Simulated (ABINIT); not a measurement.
CSO:

```
S O C
1.0
     2.60072   -3.62786    0.00000
     2.60072    3.62786    0.00000
    -0.93099    0.00000    4.14162
S O C
1 1 1
Cartesian
  0.6916 0.0000 4.1354
  3.6703 0.0000 1.8075
  2.7876 0.0000 1.0286
```

The cell comes from a database or a generator and needn't be the stable form of this composition.

Base run:

```yaml
Program: ABINIT 10.8.3 (patched build)
Functional: PBEsol
Potentials_or_basis: PseudoDojo NC SR PBEsol v0.4.1 standard
Cutoff: 1143 eV
k_mesh: 7 × 7 × 7
Occupations: fermi-dirac, width 0.05 eV
Spin: no spin polarisation
```

Its results: band gap on the k mesh 4.90 eV, indirect (least direct gap 4.98 eV); pressure -0.7 GPa; largest force 1.077 eV/Å.

Problem. The run is repeated on the same cell with these changes: functional from PBEsol to LDA; potentials or basis from PseudoDojo NC SR PBEsol v0.4.1 standard to JTH PAW LDA v2.0; cutoff from 1143 eV to 626 eV. What comes out?

Solution. Band gap on the k mesh 4.76 eV, indirect (least direct gap 4.84 eV); pressure -2.3 GPa; largest force 1.331 eV/Å.

Caveats: forces of over 1 eV/Å show positions far from the minimum, so gaps and moduli don't describe the material at rest; the atomic spheres overlap (some runs).

Wall times with 3 atoms in the input: LDA band structure, 47 s; PBEsol band structure, 2.6 min. They ran on 4 MPI ranks of Intel Xeon Platinum 8488C (Sapphire Rapids). Launch command: `mpirun --bind-to none -np 4 abinit run.abi > log 2>&1`. This isn't a like-for-like benchmark. The hosts were shared with other jobs, which can slow a run.
